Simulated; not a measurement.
A plane-wave DFT run (scalar-relativistic PAW potentials unless the input names others): input and command.

```yaml
crystal:
  lattice:
    - [-2.5029167928, 2.5029167928, 2.5029167928]
    - [2.5029167928, -2.5029167928, 2.5029167928]
    - [2.5029167928, 2.5029167928, -2.5029167928]
  atoms:
    - { symbol: H, position: [0.0, 0.0, 0.7472111032] }
    - { symbol: H, position: [0.7472111032, 0.0, 0.0] }
    - { symbol: H, position: [0.0, 0.7472111032, 0.0] }
    - { symbol: H, position: [0.2527888968, 0.2527888968, 0.2527888968] }
    - { symbol: C, position: [0.0, 0.0, 0.0] }
basis:
  ecutwfc: 420
kpoints:
  mp_grid: { grid: [6, 6, 6] }
hamiltonian:
  xc: pbe
  hubbard: { sites: [{ species: C, l: f, u_eff: 30.0 }] }
scf:
  occupations: { method: gaussian, width: 0.02 }
  max_iter: 80
output:
  forces: true
  eigenvalues: true
  stress: true
```

```bash
dft run input.yaml --threads 1 --pin off --max-ram 2560MiB --backend cpu --events-out ev --progress --plain --runs-dir out
```

Question: What will the program do with this input?

Answer: The program refuses it, because of a U on a shell that isn't there (hamiltonian.hubbard: not typed → {"sites": [{"species": "C", "l": "f", "u_eff": 30.0}]}). Without that key it is accepted.

Abridged log:
```
Error: inconsistent input (hamiltonian.hubbard.sites[].l, hamiltonian.hubbard.sites[].shell): the file of C doesn't list 4f, and it can't be added: PBE doesn't bind the shell 4f of the free atom, whose level lies at +1.13 eV. Type an atom or ion with it (hamiltonian.pseudopotentials.projection_atoms), take another file or name another shell
```